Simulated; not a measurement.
**Calculated with an electronic-structure code: SrGaSiH, settings compared**

The input file (plane waves):

```yaml
crystal:
  lattice:
    - [2.101188, 3.639364, 0.0]
    - [-2.101188, 3.639364, 0.0]
    - [0.0, 0.0, 5.019553]
  atoms:
    - { symbol: Sr, position: [0.0, 0.0, 0.0] }
    - { symbol: Ga, position: [0.6667, 0.6666, 0.5494] }
    - { symbol: H, position: [0.6667, 0.6666, 0.9031] }
    - { symbol: Si, position: [0.3333, 0.3334, 0.4444] }
  symmetry: { tolerance: 0.0003 }
kpoints:
  mp_grid: { grid: [5, 5, 4], shift: [0, 0, 0] }
magnetization:
  spin_polarized: false
scf:
  occupations: { method: fermi_dirac }
hamiltonian:
  pseudopotentials: { kind: paw }
  xc: pbe
basis:
  ecutwfc: 420
output:
  forces: true
  stress: true
  eigenvalues: true
  write_density: true
  write_potential: true
  elf: true
  volumetric_format: npy
relax:
  max_steps: 40
  cell: {}
```

Run with:

```bash
dft run input.yaml --threads 1 --pin off --max-ram 2560MiB --backend cpu --events-out ev --progress --plain --runs-dir out
```

Origin of the cell: a database entry, scaled a little.

The smearing width isn't typed, so it takes its default of 0.1 eV.

Output of this run (shortened):

```
Warning: the atoms were moved onto the symmetric positions of the space group found under crystal.symmetry.tolerance 3.0e-4 (fractional; no operation is sought that the atoms, as they stand i […]
Pseudopotentials: kind: paw
Pseudopotential: Sr, paw, valence charge 10, recommended cutoff 420 eV (normal), Sr.paw
Pseudopotential: Ga, paw, valence charge 13, recommended cutoff 420 eV (normal), Ga.paw
Pseudopotential: H, paw, valence charge 1, recommended cutoff 420 eV (normal), H.paw
Pseudopotential: Si, paw, valence charge 4, recommended cutoff 420 eV (normal), Si.paw
Functional definition: PBE
  exchange = pbe_x(kappa = kappa, mu = beta*pi^2/3)
  correlation = pbe_c(beta = beta)
Crystal: 4 atoms, lattice volume = 76.769 Å³
Basis set: ecut = 420 eV, 1475 PW (Γ), exchange–correlation on 60×60×72 points (8 copies of the dense FFT grid, shifted against one another)
Bands: 18, of which v1, the nominal top of the filled ones, is band 14 counted from 1 (13 counted from 0)
[… 11 lines left out …]
Initial density: superposition of atomic densities (neutral atoms: chi_scale 0, normalization atom), corrected by the library's trained network
Functional: x = pbe(κ = 0.804, μ = 0.219515), c = pbe(β = 0.066725)
SCF iter   1: F=—  HF=-7980.552293 eV  Δρ=2.25e-3  dr2=4.31e-3
SCF iter   2: F=—  HF=-7980.552194 eV  Δρ=1.41e-3  dr2=1.53e-3
SCF iter   3: F=—  HF=-7980.552201 eV  Δρ=5.92e-4  dr2=2.78e-4
SCF iter   4: F=—  HF=-7980.552073 eV  Δρ=1.50e-4  dr2=3.41e-5
SCF iter   5: F=—  HF=-7980.552062 eV  Δρ=5.38e-5  dr2=3.34e-6
SCF iter   6: F=—  HF=-7980.552063 eV  Δρ=1.51e-5  dr2=1.79e-7
SCF iter   7: F=-7980.552064 eV  HF=-7980.552064 eV  Δρ=2.86e-6  dr2=7.07e-9
relax step   1: F+E_penalty+E_count = -7980.552064 eV  Δ(F+E_penalty+E_count) = +0.000e0 eV  max|allowed force component| = 2.134e-2 eV/Å  Δτ_max = 0.0000 Å  P = -0.573 GPa  Ω = 76.769 Å³  (7 […]
relax step   2: F+E_penalty+E_count = -7980.552257 eV  Δ(F+E_penalty+E_count) = -1.929e-4 eV  max|allowed force component| = 9.092e-2 eV/Å  Δτ_max = 0.0196 Å  P = +0.370 GPa  Ω = 75.078 Å³  e […]
relax step   3: F+E_penalty+E_count = -7980.553301 eV  Δ(F+E_penalty+E_count) = -1.237e-3 eV  max|allowed force component| = 1.122e-1 eV/Å  Δτ_max = 0.0110 Å  P = +0.009 GPa  Ω = 75.896 Å³  e […]
relax step   4: F+E_penalty+E_count = -7980.554522 eV  Δ(F+E_penalty+E_count) = -1.221e-3 eV  max|allowed force component| = 1.882e-2 eV/Å  Δτ_max = 0.0141 Å  P = -0.008 GPa  Ω = 75.789 Å³  e […]
relax step   5: F+E_penalty+E_count = -7980.554634 eV  Δ(F+E_penalty+E_count) = -1.125e-4 eV  max|allowed force component| = 1.640e-2 eV/Å  Δτ_max = 0.0088 Å  P = +0.022 GPa  Ω = 75.674 Å³  e […]
relax step   6: F+E_penalty+E_count = -7980.554673 eV  Δ(F+E_penalty+E_count) = -3.913e-5 eV  max|allowed force component| = 5.186e-3 eV/Å  Δτ_max = 0.0040 Å  P = +0.004 GPa  Ω = 75.721 Å³  e […]
relax step   7: F+E_penalty+E_count = -7980.554325 eV  Δ(F+E_penalty+E_count) = +3.483e-4 eV  max|allowed force component| = 5.108e-3 eV/Å  Δτ_max = 0.0000 Å  P = +0.002 GPa  Ω = 75.721 Å³  stress off target by 1.56e-2 GPa […]
SCF 7 converged in 5 iterations: F = -7980.554325 eV  dr2 = 2.32e-11
basis re-selected at this cell: Δ(F+E_penalty+E_count) = +3.483e-4 eV, ΔP = -0.003 GPa vs the last step (what re-selecting the basis moved, of the pressure what is left beyond the Pulay corre […]
SCF converged after 5 iterations
Free energy (F): -7980.554325 eV
Harris-Foulkes:  -7980.554325 eV  (|F-HF|=3.64e-11)
Internal energy: -7980.551215 eV  (E = F + TS)
E sigma→0 (E₀):  -7980.552770 eV
Entropy (-TS):   -0.003110 eV (-0.777 meV/atom)
Fermi energy:    8.110748 eV
--- Per-component energies (eV) ---
  E_band       = -142.346626
  E_kinetic    = 414.656039
  E_local      = -2854.857851  (includes V_loc(G=0)·N_el)
  E_nonlocal   = 652.338398
  E_hartree    = 1188.894942
  E_xc         = -307.095678
  E_vxc        = -279.174964  (∫ρ·V_xc dr)
  E_paw        = -5195.619806  (= ΣΔE_a)
  E_vpaw       = -453.096857  (= ΣTr[D̂ρ^β])
  E_aug_tail   = -0.001293  (compensation charges beyond the density's cutoff)
  E_ewald      = -1878.865967
  E_smearing   = -0.003110  (= −TS)
  Σ components = -7980.554325   (vs F -7980.554325, Δ=0.00e0)
--- Forces (eV/Å), atoms counted from 1 ---
  atom   1  Sr     0.000000    -0.000000     0.001676
  atom   2  Ga    -0.000000     0.000000    -0.003572
  atom   3  H      0.000000    -0.000000    -0.003212
  atom   4  Si     0.000000    -0.000000     0.005109
  max |Σ_I F_I| component: 7.19e-7 eV/Å
--- Stress (GPa, compression-positive) ---
        0.010443      -0.000000      -0.000000
       -0.000000       0.010443       0.000000
       -0.000000       0.000000      -0.015640
  P = ⅓ Tr σ = 0.0017 GPa (0.017 kbar)
--- Relaxed structure (6 steps of the walk, 5 accepted, 1 SCFs on fresh bases) ---
  F+E_penalty+E_count = -7980.554325 eV   max|allowed force component| = 5.108e-3 eV/Å   (the final SCF, on the basis selected at the relaxed cell)
  cell:  # Å, volume = 75.7214 Å³
    - [2.098071, 3.633966, 1.896e-18]
    - [-2.098071, 3.633966, -1.896e-18]
    - [4.530e-18, 0.0, 4.965785]
  atoms:
    - { symbol: Sr, position: [-5.082e-17, 3.695e-17, -0.000652] }
    - { symbol: Ga, position: [0.666667, 0.666667, 0.548728] }
    - { symbol: H, position: [0.666667, 0.666667, 0.904444] }
    - { symbol: Si, position: [0.333333, 0.333333, 0.444379] }
```

The same input was run again with these changes:

1. `hamiltonian.dispersion` default → d4; `scf.lower_state_search` default → full; `crystal.symmetry` { tolerance: 0.0003 } → { detect: false }
2. `basis.xc_grid` default → 2; `kpoints.mp_grid.shift` [0, 0, 0] → [0.5, 0.5, 0.5]
3. `kpoints.mp_grid.grid` [5, 5, 4] → [2, 2, 1]; `scf.mixing.algorithm` default → anderson; `scf.mixing.beta` default → 0.3
4. `hamiltonian.dispersion` default → d3bjatm; `kpoints.mp_grid.grid` [5, 5, 4] → [3, 3, 3]

```tsv
run	end	SCF iterations	volume (Å³/atom)	max force component (eV/Å)	moment (μB)	ΔE(σ→0) (meV/atom)
base	converged	41	18.93	0.005	–	0
1	converged	51	18.16	0.002	–	–
2	converged	36	19.01	0.005	–	-12.20
3	converged	83	20.11	0.001	–	445.61
4	converged	43	18.04	0.004	–	–
```

Energies are compared only where functional, datasets, charge and starting cell are the same.

Run 3 relaxed to another structure than the base run, so its differences aren't those of the setting alone.

Not properties of the system: run 3 (too coarse or loose: `kpoints.mp_grid.grid` = [2, 2, 1]), run 4 (too coarse or loose: `kpoints.mp_grid.grid` = [3, 3, 3]).

Caveats of the base run: the relaxation held the start's symmetry, so the end may be a saddle point.

Run 1: the displaced walk ended near the symmetry of the start; the end state was compared with a single point and may differ; the program displaced the start to leave a saddle point.
Run 2: the k mesh keeps only part of the crystal's symmetry.

The base run ran for 34 s of wall time on 1 CPU thread(s) of a shared host, from the program's own first density.
